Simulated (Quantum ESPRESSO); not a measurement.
NiH under changes of volume

One of the cells (6.216 Å³/atom); the others are scaled copies at fixed shape and fractional positions:

```
Ni H
1.0
     0.00000    1.83867    1.83867
     1.83867    0.00000    1.83867
     1.83867    1.83867    0.00000
Ni H
1 1
Direct
  0.00000 0.00000 0.00000
  0.50000 0.50000 0.50000
```

The cell comes from a database or a generator and needn't be the stable form of this composition.

```yaml
Program: Quantum ESPRESSO 7.5
Functional: PBE
Potentials_or_basis: SSSP 1.3 efficiency PBE
Cutoff: 816 eV
Density_cutoff: 6531 eV
k_mesh: 12 × 12 × 12
Occupations: fermi-dirac, width 0.05 eV
Spin: collinear spin, ferromagnetic start
Starting_moments: "[1.0, 0.0] μB"
```

| volume (Å³/atom) | energy over the lowest point (meV/atom) | pressure (GPa) |
| --- | --- | --- |
| 5.843 | 42.04 | 24.3 |
| 5.967 | 25.52 | 18.2 |
| 6.092 | 13.49 | 12.7 |
| 6.216 | 5.50 | 7.8 |
| 6.340 | 1.12 | 3.4 |
| 6.465 | 0.00 | -0.6 |
| 6.589 | ? | ? |

What does the run at 6.589 Å³/atom give?

Energy over the lowest point 1.80 meV/atom; pressure -4.1 GPa.

Worked out: A Birch-Murnaghan fit of order 3 (a polynomial in V^(-2/3)) to the other rows has its minimum at 6.45 Å³/atom with B0 = V·E''(V) = 197 GPa and B' = 4.6. It gives 1.76 meV/atom at 6.589 Å³/atom, against the run's 1.80, and -dE/dV = -4.0 GPa, against -4.1.

Energies are extrapolated to zero smearing.

Time and hardware: 7 timed runs behind this (PBE single point; inputs of 2 atoms) took 18 to 20 s of wall time each (median 19 s), on one thread of Intel Xeon 6975P-C (Granite Rapids). Launch command: `OMP_NUM_THREADS=1 pw.x -in pw.in > pw.out`. The hosts were shared with other jobs, which can slow a run.
